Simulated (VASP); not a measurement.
The system is TiSi.

```
Ti Si
1.0
     3.79895    0.00000    0.00000
     0.00000    1.80670    2.13948
     0.00000   -1.80670    2.13948
Ti Si
1 1
Cartesian
  0.0000 0.0000 0.1919
  1.8995 0.0000 2.3819
```

The cell comes from a database or a generator and needn't be the stable form of this composition.

```yaml
Program: VASP 6.6.1
Task: single point
Functional: PBEsol
Potentials_or_basis: VASP PAW PBE potentials, release 64 (Ti_sv, Si)
Cutoff: 520 eV
k_mesh: 7 × 10 × 10
Occupations: fermi-dirac, width 0.05 eV
Spin: no spin polarisation
```

On this cell: pressure -4.4 GPa; largest force 0.042 eV/Å; band gap on the k mesh none (metal or under the smearing width).

The same run follows on a disturbed copy (atoms moved at random, drawn with an rms of 0.05 Å):

```
Ti Si
1.0
     3.79895    0.00000    0.00000
     0.00000    1.80670    2.13948
     0.00000   -1.80670    2.13948
Ti Si
1 1
Cartesian
  0.0070 -0.0256 0.2241
  1.9107 -0.0177 2.3994
```

Task: What does the disturbed cell give?

Result: The energy (extrapolated to zero smearing) moves by -0.1 meV/atom; pressure -4.4 GPa; largest force 0.067 eV/Å; band gap on the k mesh none (metal or under the smearing width).

Forces on the atoms (eV/Å):
```
Ti   0.035  0.050  0.030
Si  -0.035 -0.050 -0.030
```

Stress tensor (GPa, compression positive):
```
-3.71  0.01  0.01
 0.01 -4.12  0.00
 0.01  0.00 -5.45
```

Caveats: the PAW data sets were made with another functional, which shifts forces and pressure a little.

Of two timed runs behind this (PBEsol single point; inputs of 2 atoms), the shorter needed 27 s of wall time and the longer 71 s, on one MPI rank of Intel Xeon Platinum 8488C (Sapphire Rapids). Launch command: `mpirun -np 1 vasp_std > vasp.out`. The hosts were shared, so the times are rough.
